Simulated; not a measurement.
Runs of the program on CuO. The structure is tetragonal, space group P4/mmm (No. 123). The conventional cell has a = 4.161 Å, b = 4.161 Å, c = 3.888 Å, α = 90.00°, β = 90.00°, γ = 90.00°. Around Cu (site symmetry mmm) lie 4 O at 1.94 to 2.08 Å. Around Cu (site symmetry 4/mmm) lie 6 O at 1.94 to 2.08 Å. Around O (site symmetry 4/mmm) lie 6 Cu at 1.94 to 2.08 Å. O (site symmetry mmm) is surrounded by 4 Cu at 1.94 to 2.08 Å. Measurements of this composition are mostly on another form, of space group No. 15.

| task | level | U | cell | cutoff (eV) | target pressure (GPa) | points for each segment of the path | hubbard projectors | double counting | gap on the mesh (eV) | pressure (GPa) | relaxed volume (Å³/atom) |
| --- | --- | --- | --- | --- | --- | --- | --- | --- | --- | --- | --- |
| relaxation of cell and atoms | PBE | - | relaxed to 20 GPa | 420 | 20 | - | - | - | none | 20.0 | - |
| relaxation of cell and atoms | PBE | - | relaxed | 420 | 0 | - | - | - | none | 0.0 | 11.48 |
| relaxation of cell and atoms | PBE | - | relaxed to 10 GPa | 420 | 10 | - | - | - | none | 10.0 | - |
| band structure | PBE+U | Cu d U = 4.5 eV | as given | 420 | - | 14 | ortho-atomic (the default) | fll (the default) | none | 4.3 | - |
| relaxation of cell and atoms | r2SCAN+rVV10 | - | relaxed | 500 | - | - | - | - | none | 0.0 | (a) |
| relaxation of cell and atoms | PBE | - | relaxed to 30 GPa | 420 | 30 | - | - | - | none | 30.0 | - |
| relaxation of cell and atoms | PBE | - | relaxed to 5 GPa | 420 | 5 | - | - | - | none | 5.0 | - |
| single point | PBE | - | as given | 350 | - | - | - | - | none | 1.7 | - |
| relaxation of cell and atoms | PBE | - | relaxed to 2 GPa | 420 | 2 | - | - | - | none | 2.0 | - |
| relaxation of cell and atoms | PBEsol+U | Cu d U = 5.3 eV | relaxed | 420 | - | - | ortho-atomic (the default) | fll (the default) | none | 0.0 | (b) |

Alike in all rows: potentials or basis built-in PAW; no spin polarisation; k mesh 7 × 7 × 7; smearing fermi-dirac 0.05 eV.

Question: Estimate the missing entries.

Answer: (a) 10.73; (b) 10.95.

Caveats: an odd number of electrons without spin polarisation forces a metal; a magnetic or distorted state may lie lower; the run has no spin polarisation; the plane-wave basis is chosen anew once the cell has moved, so the energies of steps on either side of that aren't comparable (some runs); semilocal functionals often make such compounds metallic where correlation or magnetic order opens a gap, which also shifts bond lengths (some runs); U without spin polarisation on a metal has little footing (some runs); the PAW data sets come from PBE, with cores solved anew for the run's functional, which leaves a small shift of forces and pressure (some runs).

A gap of «none» marks a metal or a gap under the smearing width.

Timing: 10 timed runs behind this (inputs of 6 atoms) needed 4.2 to 67 s of wall time each (median 34 s), on 2 threads of Arm Neoverse V1. Among them: PBE single point, 4.2 s; PBE+U band structure, 20 s; PBE cell relaxation (6 runs), 20 to 36 s each; PBEsol+U cell relaxation, 41 s. Launch command: `dft run input.yaml --threads 2 --pin off --max-ram 5632MiB --backend cpu --events-out ev --progress --plain --runs-dir out`. The times give a sense of scale, and aren't a controlled comparison. The hosts were shared with other jobs. The program was a development build.
